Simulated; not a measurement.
The system is BaTiO3.

```xyz
10
Lattice="2.8277 -4.8977 0.0000 5.6553 0.0000 0.0000 2.8277 -1.6326 4.6355" Properties=species:S:1:pos:R:3 pbc="T T T"
Ba   10.8219   -6.0849    4.5142
Ba    6.3212   -3.3977    1.6175
Ti    8.6164   -5.4670    3.6268
Ti    2.7140   -1.6689    1.6036
O     5.6050   -2.0669    4.3690
O     2.8624   -3.1692    1.6723
O     4.0835   -3.1010    0.0907
O     4.2978   -5.1345    2.6004
O     7.1689   -2.5577    0.2453
O     6.8900   -4.9010    2.5414
```

Base run:

| Property | Result |
| --- | --- |
| Program | unnamed code |
| Functional | PBEsol |
| Potentials or basis | built-in PAW |
| Cutoff | 420 eV (not typed: the program's choice for these potentials) |
| k mesh | 6 × 6 × 6 |
| Occupations | fermi-dirac, width 0.05 eV |
| Spin | no spin polarisation |

Its results: band gap on the k mesh 0.37 eV, indirect (least direct gap 0.44 eV); pressure 58.2 GPa; largest force 19.669 eV/Å.

Task: The run is repeated on the same cell with these changes: functional from PBEsol to PBE; k mesh from 6 × 6 × 6 to 3 × 3 × 3. What comes out?

Result: Band gap on the k mesh 0.50 eV, indirect (least direct gap 0.52 eV); pressure 64.7 GPa; largest force 20.277 eV/Å.

Several settings changed at once, so the effect can't be laid on one alone.

Caveats: some runs use coarse meshes; the pressure on the cell as given is tens of GPa; spin-orbit coupling is left out, which moves the levels of the heavy elements; forces of over 1 eV/Å show positions far from the minimum, so gaps and moduli don't describe the material at rest; the PAW data sets come from PBE, with cores solved anew for the run's functional, which leaves a small shift of forces and pressure (some runs); odd divisions of the mesh miss points on the zone boundary, where band edges often lie, so the gap on the mesh can be too wide (some runs).

Wall time of the runs with 10 atoms in the input: PBE single point, 4.8 s; PBEsol band structure, 58 s. They ran on 4 threads of Arm Neoverse V1. Launch command: `dft run input.yaml --threads 4 --pin off --max-ram 11264MiB --backend cpu --events-out ev --progress --plain --runs-dir out`. Each time covers all that its run computed. The hosts were shared with other jobs. The program was a development build.
